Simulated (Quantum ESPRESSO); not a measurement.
A run of Quantum ESPRESSO 7.5 is set up as follows.

Contents of pw.in:

```
&CONTROL
  calculation = 'scf'
  prefix = 'pwscf'
  outdir = './tmp'
  pseudo_dir = './pseudo'
  tprnfor = .true.
  tstress = .true.
  disk_io = 'low'
/
&SYSTEM
  ibrav = 0
  celldm(1) = 8
  nat = 4
  ntyp = 2
  ecutwfc = 88
  nbnd = 34
  input_dft = 'r2scan'
  occupations = 'smearing'
  smearing = 'fd'
  degauss = 0.00367493
  nosym = .true.
/
&ELECTRONS
  conv_thr = 1d-08
  electron_maxstep = 120
  mixing_beta = 0.5
/
ATOMIC_SPECIES
Cu    63.5460 Cu_ONCV_PBE-1.2.upf
O     15.9990 O_ONCV_PBE-1.2.upf
CELL_PARAMETERS alat
  0.4702980303617  -0.5087024619610   0.0000000000000
  0.4702980303617   0.5087024619610   0.0000000000000
  0.0000000000000   0.0000000000000   1.2179114797862
ATOMIC_POSITIONS crystal
Cu     0.5000000000    0.0000000000    0.0000000000
Cu     0.0000000000    0.5000000000    0.5000000000
O      0.5000000000    0.5000000000    0.2500000000
O      0.5000000000    0.5000000000    0.7500000000
K_POINTS automatic
8 8 4 0 0 0
```

Contents of bands.in:

```
&CONTROL
  calculation = 'bands'
  prefix = 'pwscf'
  outdir = './tmp'
  pseudo_dir = './pseudo'
  disk_io = 'low'
  verbosity = 'high'
/
&SYSTEM
  ibrav = 0
  celldm(1) = 8
  nat = 4
  ntyp = 2
  ecutwfc = 88
  nbnd = 34
  input_dft = 'r2scan'
  occupations = 'smearing'
  smearing = 'fd'
  degauss = 0.00367493
  nosym = .true.
/
&ELECTRONS
  conv_thr = 1d-08
  electron_maxstep = 120
  mixing_beta = 0.5
  diago_full_acc = .true.
  startingwfc = 'random'
/
ATOMIC_SPECIES
Cu    63.5460 Cu_ONCV_PBE-1.2.upf
O     15.9990 O_ONCV_PBE-1.2.upf
CELL_PARAMETERS alat
  0.4702980303617  -0.5087024619610   0.0000000000000
  0.4702980303617   0.5087024619610   0.0000000000000
  0.0000000000000   0.0000000000000   1.2179114797862
ATOMIC_POSITIONS crystal
Cu     0.5000000000    0.0000000000    0.0000000000
Cu     0.0000000000    0.5000000000    0.5000000000
O      0.5000000000    0.5000000000    0.2500000000
O      0.5000000000    0.5000000000    0.7500000000
K_POINTS crystal
60
 0.0000000000  0.0000000000  0.0000000000 1
 0.0662396327  0.0662396327  0.0000000000 1
 0.1324792654  0.1324792654  0.0000000000 1
 0.1987188981  0.1987188981  0.0000000000 1
 0.2649585308  0.2649585308  0.0000000000 1
 0.3311981636  0.3311981636  0.0000000000 1
 0.3974377963  0.3974377963  0.0000000000 1
 0.4636774290  0.4636774290  0.0000000000 1
 0.3709419432  0.4709419432  0.0000000000 1
 0.2782064574  0.4782064574  0.0000000000 1
 0.1854709716  0.4854709716  0.0000000000 1
 0.0927354858  0.4927354858  0.0000000000 1
 0.0000000000  0.5000000000  0.0000000000 1
 0.0000000000  0.5000000000  0.1666666667 1
 0.0000000000  0.5000000000  0.3333333333 1
 0.0000000000  0.5000000000  0.5000000000 1
 0.0927354858  0.4927354858  0.5000000000 1
 0.1854709716  0.4854709716  0.5000000000 1
 0.2782064574  0.4782064574  0.5000000000 1
 0.3709419432  0.4709419432  0.5000000000 1
 0.4636774290  0.4636774290  0.5000000000 1
 0.4057177504  0.4057177504  0.5000000000 1
 0.3477580717  0.3477580717  0.5000000000 1
 0.2897983931  0.2897983931  0.5000000000 1
 0.2318387145  0.2318387145  0.5000000000 1
 0.1738790359  0.1738790359  0.5000000000 1
 0.1159193572  0.1159193572  0.5000000000 1
 0.0579596786  0.0579596786  0.5000000000 1
 0.0000000000  0.0000000000  0.5000000000 1
 0.0000000000  0.0000000000  0.3333333333 1
 0.0000000000  0.0000000000  0.1666666667 1
 0.0000000000  0.0000000000  0.0000000000 1
-0.0555555556  0.0555555556  0.0000000000 1
-0.1111111111  0.1111111111  0.0000000000 1
-0.1666666667  0.1666666667  0.0000000000 1
-0.2222222222  0.2222222222  0.0000000000 1
-0.2777777778  0.2777777778  0.0000000000 1
-0.3333333333  0.3333333333  0.0000000000 1
-0.3888888889  0.3888888889  0.0000000000 1
-0.4444444444  0.4444444444  0.0000000000 1
-0.5000000000  0.5000000000  0.0000000000 1
-0.4636774290  0.5363225710  0.0000000000 1
-0.4636774290  0.5363225710  0.1666666667 1
-0.4636774290  0.5363225710  0.3333333333 1
-0.4636774290  0.5363225710  0.5000000000 1
-0.5000000000  0.5000000000  0.5000000000 1
-0.5000000000  0.5000000000  0.3333333333 1
-0.5000000000  0.5000000000  0.1666666667 1
-0.5000000000  0.5000000000  0.0000000000 1
 0.0000000000  0.0000000000  0.5000000000 1
-0.0500000000  0.0500000000  0.5000000000 1
-0.1000000000  0.1000000000  0.5000000000 1
-0.1500000000  0.1500000000  0.5000000000 1
-0.2000000000  0.2000000000  0.5000000000 1
-0.2500000000  0.2500000000  0.5000000000 1
-0.3000000000  0.3000000000  0.5000000000 1
-0.3500000000  0.3500000000  0.5000000000 1
-0.4000000000  0.4000000000  0.5000000000 1
-0.4500000000  0.4500000000  0.5000000000 1
-0.5000000000  0.5000000000  0.5000000000 1
```

Potentials or basis: SG15 PBE 1.2.

The run is started by

```console
$ OMP_NUM_THREADS=1 mpirun -n 2 pw.x -nk 2 -in pw.in > pw.out
$ OMP_NUM_THREADS=1 mpirun -n 2 pw.x -nk 2 -in bands.in > bands.out
```

Q: Predict the pressure.

A: -4.6 GPa.

Q: Estimate the band gap on the k mesh.

A: None (metal or under the smearing width).

Stress tensor (GPa, compression positive):
```
-3.91  0.00  0.00
 0.00 -4.99  0.00
 0.00  0.00 -4.92
```

Caveat: the potentials were made for another functional, which shifts forces and pressure; the run has no spin polarisation; semilocal functionals often make such compounds metallic where correlation or magnetic order opens a gap, which also shifts bond lengths. With open d or f shells a metallic result of r2SCAN can be an artefact of self-interaction; +U or a hybrid may open a gap.

Time and hardware: the r2SCAN band structure behind this (4 atoms in its input) took 6.2 min (wall time) on 2 MPI ranks of Intel Xeon 6975P-C (Granite Rapids). The host was shared with other jobs, which can slow a run.
